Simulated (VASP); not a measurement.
A calculation with VASP 6.6.1 of Ni2H (ASE script, structure from a POSCAR):

The input run.py:

```python
from ase.calculators.vasp import Vasp
from ase.dft.bandgap import bandgap
from ase.io import read

atoms = read('POSCAR')
atoms.set_initial_magnetic_moments([1.0, 1.0, 0.0])
calc = Vasp(
    directory='calc',
    xc='pbesol',
    pp='PBE',
    setups='recommended',
    pp_version='54',
    prec='Accurate',
    encut=520,
    ediff=1e-06,
    ismear=0,
    sigma=0.1,
    lreal=False,
    lasph=True,
    nelm=150,
    algo='Fast',
    isif=2,
    lwave=False,
    lcharg=False,
    ispin=2,
    lorbit=11,
    lmaxmix=4,
    kpts=[12, 12, 7],
    gamma=True,
    nbands=22,
)
atoms.calc = calc

print('energy (eV):', atoms.get_potential_energy())
print('free energy (eV):', atoms.get_potential_energy(force_consistent=True))
print('forces (eV/A):')
print(atoms.get_forces())
print('stress (eV/A^3, Voigt):', atoms.get_stress())
print('Fermi level (eV):', calc.get_fermi_level())
print('moment (muB):', atoms.get_magnetic_moment())
print('site moments (muB):', atoms.get_magnetic_moments())
gap, top, bottom = bandgap(calc)
print('band gap (eV):', gap, 'from (spin, k, band)', top, 'to', bottom)
```

The input POSCAR:

```
Ni2H
1.0
    2.5155609396      0.0000000000      0.0000000000
   -1.2577804698      2.1785396785      0.0000000000
    0.0000000000      0.0000000000      4.1837075020
Ni H
2 1
Direct
    0.0000000000      0.0000000000      0.7705680900
    0.6666666667      0.3333333333      0.2886954600
    0.3333333333      0.6666666667      0.0247354500
```

Potentials or basis: VASP PAW PBE potentials, release 54 (Ni, H).

Command:

```sh
$ python run.py
```

The cell comes from a database or a generator and needn't be the stable form of this composition.

Problem. Write the same calculation in another form: native input, structure from a POSCAR.

Solution. As run:

INCAR

```
SYSTEM = Ni2H
PREC = Accurate
ENCUT = 520
EDIFF = 1E-6
ISMEAR = 0
SIGMA = 0.1
LREAL = .FALSE.
LASPH = .TRUE.
NELM = 120
ALGO = Normal
ISIF = 2
LWAVE = .FALSE.
LCHARG = .TRUE.
ISPIN = 2
MAGMOM = 1 1 0
LORBIT = 11
LMAXMIX = 4
GGA = PS
LELF = .TRUE.
LVHAR = .TRUE.
```

The input KPOINTS:

```
regular mesh
0
G
  12 12 7
  0 0 0
```

POSCAR

```
Ni2H
1.0
    2.5155609396      0.0000000000      0.0000000000
   -1.2577804698      2.1785396785      0.0000000000
    0.0000000000      0.0000000000      4.1837075020
Ni H
2 1
Direct
    0.0000000000      0.0000000000      0.7705680900
    0.6666666667      0.3333333333      0.2886954600
    0.3333333333      0.6666666667      0.0247354500
```

Potentials or basis: VASP PAW PBE potentials, release 54 (Ni, H).

The run is started by

```console
$ cat potpaw_PBE.54/Ni/POTCAR potpaw_PBE.54/H/POTCAR > POTCAR
$ mpirun -np 1 vasp_std > vasp.out
```

Both were run:

|  | ASE script, structure from a POSCAR | native input, structure from a POSCAR |
| --- | --- | --- |
| Pressure | -1.6 GPa | -1.6 GPa |
| Largest force | 0.039 eV/Å | 0.039 eV/Å |
| Band gap on the k mesh | none (metal or under the smearing width) | none (metal or under the smearing width) |
| Net moment | 0.34 μB per cell | 0.34 μB per cell |
| Site moments | Ni +0.16, +0.19; H -0.00 μB | Ni +0.16, +0.19; H -0.00 μB |
| Valence electrons inside the program's atomic spheres | Ni 9.43, 9.42; H 0.54 | Ni 9.43, 9.42; H 0.54 |

Keys that steer only the numerical path or the files written may differ.

Caveat: the PAW data sets were made with another functional, which shifts forces and pressure a little.

Time and hardware: of two timed runs behind this (PBEsol single point; inputs of 3 atoms), the shorter took 81 s of wall time and the longer 99 s, on one MPI rank of Intel Xeon Platinum 8488C (Sapphire Rapids). The hosts were shared, so the times are rough.
